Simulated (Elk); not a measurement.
**Deep levels in Sc**

```
CELL_PARAMETERS angstrom
-3.08801 3.08801 2.70624
3.08801 -3.08801 2.70624
3.08801 3.08801 -2.70624
ATOMIC_POSITIONS crystal
Sc 0.16373 0.33627 0.50000
Sc 0.66373 0.16373 0.82746
Sc 0.33627 0.83627 0.17254
Sc 0.83627 0.66373 0.50000
```

Atom numbers follow the list: Sc1, Sc2, Sc3, Sc4.

The cell is the one relaxed in the Materials Project (mp-567308), not relaxed further here; entries there can be hypothetical.

All numbers below come from DFT, PBE, all-electron APW+lo, Dirac cores, scalar-relativistic bands (Elk 11.2.3 with local patches).

Sampling and basis: a Γ-centred 7×7×7 k mesh, Fermi–Dirac smearing of 0.0544 eV, R·Kmax = 8 on the mean sphere radius, lmax = 10, no spin polarisation; no run of a second program bears this one out, and levels, gaps and moments can depend on Elk's basis and start.

Levels are Kohn–Sham eigenvalues in eV below the Fermi level. Cores are solved by the Dirac equation on point nuclei, without Breit or QED terms; the bands are scalar-relativistic. These are initial-state values: measured binding energies are usually larger (except deep s levels of the heaviest atoms), while splittings and shifts carry over better.

Sc1 (sphere radius 2.40 bohr, 19.12 e inside): 1s 4390.9, 2s 468.50, 2p1/2 385.53, 2p3/2 380.89

Question: What are the spin–orbit splittings of the core shells of Sc1?

Answer: 2p 4.6 eV.

Time and hardware: the Elk run behind this (4 atoms in its input) needed 2.4 min (wall time) on one thread (processor not recorded).
